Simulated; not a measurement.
CaHCl:

```
CELL_PARAMETERS angstrom
3.85100 0.00000 0.00000
0.00000 3.85100 0.00000
0.00000 0.00000 6.86100
ATOMIC_POSITIONS crystal
Ca 0.50000 0.00000 0.85400
Ca 0.00000 0.50000 0.14600
Cl 0.50000 0.00000 0.30500
Cl 0.00000 0.50000 0.69500
H 0.50000 0.50000 0.00000
H 0.00000 0.00000 0.00000
```

| Quantity | Value |
| --- | --- |
| Program | unnamed code |
| Task | single point |
| Functional | PBE |
| Potentials or basis | built-in PAW |
| Cutoff | 420 eV (not typed: the program's choice for these potentials) |
| k mesh | 7 × 7 × 4 |
| Occupations | fermi-dirac, width 0.05 eV |
| Spin | no spin polarisation |

On this cell: pressure 4.0 GPa; largest force 1.145 eV/Å; band gap on the k mesh 4.34 eV, direct.

The same run follows on a disturbed copy (atoms moved at random, drawn with an rms of 0.05 Å):

```xyz
6
Lattice="3.8510 0.0000 0.0000 0.0000 3.8510 0.0000 0.0000 0.0000 6.8610" Properties=species:S:1:pos:R:3 pbc="T T T"
Ca    1.9366    0.0170    5.8720
Ca   -0.0133    1.9041    1.0507
Cl    1.9142    0.0152    2.1096
Cl    0.0108    1.9497    4.7738
H     1.9453    1.9160    0.0179
H    -0.0088   -0.0135    0.0224
```

Task: What changes?

Result: The energy moves by -6.2 meV/atom; pressure 3.8 GPa; largest force 1.112 eV/Å; band gap on the k mesh 4.29 eV, direct.

Forces on the atoms (eV/Å):
```
Ca  -0.090 -0.138 -1.100
Ca   0.131  0.118  1.011
Cl   0.009 -0.055  0.474
Cl  -0.001 -0.045 -0.420
H   -0.110  0.096  0.025
H    0.061  0.024  0.011
```

Stress tensor (GPa, compression positive):
```
2.86 0.00 0.32
0.00 2.85 0.35
0.32 0.35 5.68
```

Caveats: odd divisions of the mesh miss points on the zone boundary, where band edges often lie, so the gap on the mesh can be too wide; forces of over 1 eV/Å show positions far from the minimum, so gaps and moduli don't describe the material at rest (some runs).

A k mesh can miss the band edges.

Cost: of two timed runs behind this (PBE single point; inputs of 6 atoms), the shorter took 3.1 s of wall time and the longer 12 s, on 2 threads of Arm Neoverse V1. Launch command: `dft run input.yaml --threads 2 --pin off --max-ram 5120MiB --backend cpu --events-out ev --progress --plain --runs-dir out`. The hosts were shared, so the times are rough. The program was a development build.
